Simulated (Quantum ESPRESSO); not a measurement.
# TiRh (Pm-3m) in Quantum ESPRESSO: reference runs, part 2 of 2

Quantum ESPRESSO 7.5. Earlier steps stand in the parts before.

### Step 3. Single point, PBEsol (atoms moved at random, drawn with an rms of 0.05 Å)

Input file pw.in:

```
&CONTROL
  calculation = 'scf'
  prefix = 'pwscf'
  outdir = './tmp'
  pseudo_dir = './pseudo'
  tprnfor = .true.
  tstress = .true.
  disk_io = 'nowf'
/
&SYSTEM
  ibrav = 0
  nat = 2
  ntyp = 2
  ecutwfc = 45
  ecutrho = 360
  nbnd = 21
  occupations = 'smearing'
  smearing = 'fd'
  degauss = 0.00367493
/
&ELECTRONS
  conv_thr = 4d-10
  electron_maxstep = 120
  mixing_beta = 0.5
/
ATOMIC_SPECIES
Rh   102.9055 rh_pbesol_v1.4.uspp.F.UPF
Ti    47.8670 ti_pbesol_v1.4.uspp.F.UPF
CELL_PARAMETERS angstrom
   3.1152020000    0.0000000000    0.0000000000
   0.0000000000    3.1152020000    0.0000000000
   0.0000000000    0.0000000000    3.1152020000
ATOMIC_POSITIONS crystal
Rh    -0.0093810000    0.0090520000    0.0154530000
Ti     0.5074960000    0.4973840000    0.4860700000
K_POINTS automatic
9 9 9 0 0 0
```

Potentials or basis: GBRV 1.5 PBEsol.

Run with:

```
$ OMP_NUM_THREADS=1 mpirun -n 2 pw.x -nk 2 -in pw.in > pw.out
```

pw.out:

```text
This program is part of the open-source Quantum ESPRESSO suite
     for quantum simulation of materials; please cite
[... 10 lines left out ...]
     --------------------
     sticks:   dense  smooth     PW     G-vecs:    dense   smooth      PW
     Sum         989     497    149                23583     8385    1419

     Using Slab Decomposition

     bravais-lattice index     =            0
     lattice parameter (alat)  =       5.8869  a.u.
     unit-cell volume          =     204.0118 (a.u.)^3
     number of atoms/cell      =            2
     number of atomic types    =            2
     number of electrons       =        27.00
     number of Kohn-Sham states=           21
     kinetic-energy cutoff     =      45.0000  Ry
     charge density cutoff     =     360.0000  Ry
     scf convergence threshold =      4.0E-10
     mixing beta               =       0.5000
     number of iterations used =            8  plain     mixing
     Exchange-correlation= SLA  PW   PSX  PSC
                           (   1   4  10   8   0   0   0)

     celldm(1)=   5.886879  celldm(2)=   0.000000  celldm(3)=   0.000000
     celldm(4)=   0.000000  celldm(5)=   0.000000  celldm(6)=   0.000000

     crystal axes: (cart. coord. in units of alat)
               a(1) = (   1.000000   0.000000   0.000000 )
               a(2) = (   0.000000   1.000000   0.000000 )
               a(3) = (   0.000000   0.000000   1.000000 )

     reciprocal axes: (cart. coord. in units 2 pi/alat)
               b(1) = (  1.000000  0.000000  0.000000 )
               b(2) = (  0.000000  1.000000  0.000000 )
               b(3) = (  0.000000  0.000000  1.000000 )

     PseudoPot. # 1 for Rh read from file:
     rh_pbesol_v1.4.uspp.F.UPF
     Pseudo is Ultrasoft + core correction, Zval = 15.0
     Generated by new atomic code, or converted to UPF format
     Using radial grid of  969 points,  7 beta functions with:
                l(1) =   0
                l(2) =   0
                l(3) =   1
                l(4) =   1
                l(5) =   2
                l(6) =   2
                l(7) =   2
     Q(r) pseudized with  8 coefficients,  rinner =    1.200   1.200   1.200
                                                       1.200   1.200

     PseudoPot. # 2 for Ti read from file:
     ti_pbesol_v1.4.uspp.F.UPF
     Pseudo is Ultrasoft + core correction, Zval = 12.0
     Generated by new atomic code, or converted to UPF format
     Using radial grid of  851 points,  6 beta functions with:
                l(1) =   0
                l(2) =   0
                l(3) =   1
                l(4) =   1
                l(5) =   2
                l(6) =   2
     Q(r) pseudized with  6 coefficients,  rinner =    1.000   1.000   1.000
                                                       1.000   1.000

     atomic species   valence    mass     pseudopotential
     Rh               15.00   102.90550     Rh( 1.00)
     Ti               12.00    47.86700     Ti( 1.00)

     No symmetry found

   Cartesian axes

     site n.     atom                  positions (alat units)
         1        Rh     tau(   1) = (  -0.0093810   0.0090520   0.0154530  )
         2        Ti     tau(   2) = (   0.5074960   0.4973840   0.4860700  )

     number of k points=   365  Fermi-Dirac smearing, width (Ry)=  0.0037

     Number of k-points >= 100: set verbosity='high' to print them.

     Dense  grid:    23583 G-vectors     FFT dimensions: (  36,  36,  36)

     Smooth grid:     8385 G-vectors     FFT dimensions: (  25,  25,  25)

     Check: negative core charge=   -0.000007

     Initial potential from superposition of free atoms

     starting charge      25.4999, renormalised to      27.0000

     negative rho (up, down):  5.810E-02 0.000E+00
     Starting wfcs are   22 randomized atomic wfcs

     Self-consistent Calculation

     iteration #  1     ecut=    45.00 Ry     beta= 0.50
     Davidson diagonalization with overlap
     ethr =  1.00E-02,  avg # of iterations =  2.5

     negative rho (up, down):  6.435E-02 0.000E+00

     total energy              =    -286.01457787 Ry
     estimated scf accuracy    <       7.86584530 Ry

     iteration #  2     ecut=    45.00 Ry     beta= 0.50
     Davidson diagonalization with overlap
     ethr =  1.00E-02,  avg # of iterations =  2.5

     negative rho (up, down):  6.166E-02 0.000E+00

     total energy              =    -290.19386795 Ry
     estimated scf accuracy    <      12.77228065 Ry

     iteration #  3     ecut=    45.00 Ry     beta= 0.50
     Davidson diagonalization with overlap
     ethr =  1.00E-02,  avg # of iterations =  2.1

     negative rho (up, down):  6.082E-02 0.000E+00

     total energy              =    -290.65847772 Ry
     estimated scf accuracy    <       2.65132354 Ry

     iteration #  4     ecut=    45.00 Ry     beta= 0.50
     Davidson diagonalization with overlap
     ethr =  9.82E-03,  avg # of iterations =  1.0
[... 91 lines left out ...]
     negative rho (up, down):  5.758E-02 0.000E+00

     total energy              =    -290.40971399 Ry
     estimated scf accuracy    <       0.00000037 Ry

     iteration # 15     ecut=    45.00 Ry     beta= 0.50
     Davidson diagonalization with overlap
     ethr =  1.38E-09,  avg # of iterations =  1.3

     negative rho (up, down):  5.758E-02 0.000E+00

     total energy              =    -290.40971404 Ry
     estimated scf accuracy    <       0.00000001 Ry

     iteration # 16     ecut=    45.00 Ry     beta= 0.50
     Davidson diagonalization with overlap
     ethr =  3.71E-11,  avg # of iterations =  1.6

     negative rho (up, down):  5.758E-02 0.000E+00

     End of self-consistent calculation

     Number of k-points >= 100: set verbosity='high' to print the bands.

     the Fermi energy is    17.7649 ev

!    total energy              =    -290.40971404 Ry
     estimated scf accuracy    <          4.0E-10 Ry
     smearing contrib. (-TS)   =      -0.00215158 Ry
     internal energy E=F+TS    =    -290.40756246 Ry

     The total energy is F=E-TS. E is the sum of the following terms:
     one-electron contribution =     -66.09501158 Ry
     hartree contribution      =      50.06508689 Ry
     xc contribution           =     -47.65467768 Ry
     ewald contribution        =    -226.72296008 Ry

     convergence has been achieved in  16 iterations

     negative rho (up, down):  5.758E-02 0.000E+00

     Forces acting on atoms (cartesian axes, Ry/au):

     atom    1 type  1   force =     0.00739869   -0.00512300   -0.01276520
     atom    2 type  2   force =    -0.00739869    0.00512300    0.01276520

     Total force =     0.022088     Total SCF correction =     0.000004

     Computing stress (Cartesian axis) and pressure

     negative rho (up, down):  5.758E-02 0.000E+00
          total   stress  (Ry/bohr**3)                   (kbar)     P=      -73.16
  -0.00048901  -0.00000429  -0.00000991          -71.94       -0.63       -1.46
  -0.00000429  -0.00048096   0.00000700           -0.63      -70.75        1.03
  -0.00000991   0.00000700  -0.00052202           -1.46        1.03      -76.79

=------------------------------------------------------------------------------=
   JOB DONE.
=------------------------------------------------------------------------------=
```

Wall time 72 s (2 MPI ranks of Arm Neoverse V1, shared host); peak memory 0.38 GiB.

Results:

```
Free energy            : -3951.2254 eV
Pressure               : -7.3 GPa
Largest force          : 0.402 eV/Å
Band gap on the k mesh : none (metal or under the smearing width)
```

Forces in eV/Å, atoms in the order of the input:
```
Rh   0.190 -0.132 -0.328
Ti  -0.190  0.132  0.328
```
